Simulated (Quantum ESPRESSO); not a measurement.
The system is TiAu.

```
Au Ti
1.0
     2.98648    0.00000    0.00000
    -1.49324    2.58636    0.00000
     0.00000    0.00000    4.55402
Au Ti
1 1
Direct
  0.33333 0.66667 0.50000
  0.00000 0.00000 0.00000
```

Measurements of this composition are mostly on another form, of space group No. 51.

```yaml
Program: Quantum ESPRESSO 7.5
Task: phonons
Functional: LDA
Potentials_or_basis: GBRV 1.5 LDA
Cutoff: 612 eV
Density_cutoff: 4898 eV
k_mesh: 8 × 8 × 5
Occupations: cold, width 0.2 eV
Spin: no spin polarisation
Target_pressure: 2 GPa
Form_of_the_LDA_correlation: PZ81
Mixing_beta: 0.5
Most_SCF_iterations: 120
SCF_threshold: 4e-10 Ry
```

The cell and the atoms were relaxed first at 2 GPa, to 15.84 Å³/atom (a = 2.847 Å, b = 2.847 Å, c = 4.514 Å, α = 90.00°, β = 90.00°, γ = 120.00°), and the response was taken there.

Question: What is the highest optical frequency at the zone centre?

Answer: 235 cm⁻¹, a mode of symmetry A''2 (IR).

Optical modes at Γ, degenerate ones joined:
| cm⁻¹ | components | symmetry | active in |
| --- | --- | --- | --- |
| 122 | 2 | E' | IR and Raman |
| 235 | 1 | A''2 | IR |

Caveat: the mesh is thin for the phonons of a metal.

Timing: the LDA phonon run behind this took 2.9 min of wall time on one thread of AMD EPYC 9R45 (Zen 5). The host was shared, so the time is rough.
